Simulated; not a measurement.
**Sn in place of Si: CoSi and CoSn**

All numbers below come from DFT PBE, scalar-relativistic, plane waves, PAW. Settings: cutoff 420 eV, Γ-centred meshes spaced at most about 0.3 Å⁻¹, and about 0.25 Å⁻¹ or finer for metals (2π included), Gaussian smearing. No spin polarisation.

Energies over the elements count from the elements' standard structures at the same level, with no fitted energy shifts. The references include grey tin.

CoSi in the CoSn type (P6/mmm (No. 191); invented) has a = 4.831 Å, c = 3.734 Å, 12.58 Å³/atom, shortest distance 2.33 Å (Co–Si), formation energy -0.43 eV/atom, no gap on its mesh:

```xyz
6
Lattice="4.8313 0.0000 0.0000 -2.4156 4.1840 0.0000 0.0000 0.0000 3.7336" Properties=species:S:1:pos:R:3 pbc="T T T"
Co   -1.2078    2.0920    0.0000
Co    1.2078    2.0920    0.0000
Co    2.4156    0.0000    0.0000
Si    2.4156    1.3947    1.8668
Si    0.0000    2.7893    1.8668
Si    0.0000    0.0000    0.0000
```

**Question.** The element Sn takes the place of Si, and the cell is relaxed in the same type. What changes?

**Answer.** CoSn (Materials Project) has a = 5.297 Å, c = 4.230 Å, 17.13 Å³/atom, shortest distance 2.61 Å (Co–Sn), formation energy -0.09 eV/atom, no gap on its mesh. The volume per atom changes by +36.2 % and the formation energy by +0.35 eV/atom (from unrounded values). The covalent radius goes from 1.11 Å (Si) to 1.39 Å (Sn), a change of +0.28 Å, and the nearest contact of that site goes from 2.33 Å (Si–Co) to 2.61 Å (Sn–Co); the electronegativity goes from 1.90 to 1.96. The lowest form of CoSi computed here is another, FeSi (B20) type, P2_13 (COD), 171 meV/atom lower.

```xyz
6
Lattice="5.2966 0.0000 0.0000 -2.6483 4.5870 0.0000 0.0000 0.0000 4.2302" Properties=species:S:1:pos:R:3 pbc="T T T"
Co   -1.3242    2.2935    0.0000
Co    1.3242    2.2935    0.0000
Co    2.6483    0.0000    0.0000
Sn    2.6483    1.5290    2.1151
Sn    0.0000    3.0580    2.1151
Sn    0.0000    0.0000    0.0000
```

A magnetic state wasn't ruled out in cells without spin, among them CoSi P6/mmm, CoSn P6/mmm. A cell with a lower form of its own composition isn't stable at this level. Some types were kept out of the candidates beforehand, so the set may lack a known form.

Replacing Si with Sn expands the kagome framework and removes most of its binding relative to the elements. The expansion is mainly a size effect: the shortest Co–Sn contact exceeds the Co–Si one by the same 0.28 Å as the covalent radii differ. Because the Co–Co spacing in the kagome net is tied to the a axis, the larger atom also stretches the metal–metal contacts. The electronegativities are nearly equal, so greater charge transfer is an unlikely source of the silicide's stronger binding. More probably, the compact Si 3p orbitals overlap better with Co 3d than the diffuse Sn 5p orbitals do. This gain must also outweigh the higher cost of breaking up elemental silicon, which is more strongly bound than tin.

A more negative formation energy doesn't make this the preferred structure for CoSi, however: the B20 form lies 171 meV/atom lower, in line with the silicide's known structure. The same-type comparison therefore understates how strongly Co and Si bind in their favoured arrangement. Whether the kagome silicide could persist as a metastable phase remains open without its phonons.
